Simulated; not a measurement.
Input of a run:

The input input.yaml:

```yaml
crystal:
  lattice:
    - [3.6801875022, 0.0, 0.0]
    - [-1.8400937511, 3.1871358676, 0.0]
    - [0.0, 0.0, 6.02366704]
  atoms:
    - { symbol: As, position: [0.3333333333, 0.6666666667, 0.25] }
    - { symbol: As, position: [0.6666666667, 0.3333333333, 0.75] }
    - { symbol: Ti, position: [0.0, 0.0, 0.0] }
    - { symbol: Ti, position: [0.0, 0.0, 0.5] }
hamiltonian:
  xc: pbesol
  pseudopotentials: { kind: paw }
kpoints:
  mp_grid: { grid: [8, 8, 4] }
scf:
  occupations: { method: fermi_dirac, width: 0.05 }
phonons:
  method: dfpt
```

Potentials or basis: built-in PAW.

Run with:

```sh
$ dft run input.yaml --threads 2 --pin off --max-ram 5632MiB --backend cpu --events-out ev --progress --plain --runs-dir out
```

Question: What does it give for the highest phonon frequency at Γ?

Answer: 284 cm⁻¹.

Question: What does it give for the band gap on the k mesh?

Answer: None (metal or under the smearing width).

Phonon frequencies in cm⁻¹ (negative: imaginary):
```
              q point                                frequencies
(0.000, 0.000, 0.000)  0 0 0 184 184 215 235 235 257 264 264 284
```

The PBEsol phonon run behind this took 44 s on 2 threads of Intel Xeon Platinum 8259CL (Skylake/Cascade Lake), with a peak memory of 1 GiB. The host was shared, so the time is rough. The program was a development build.
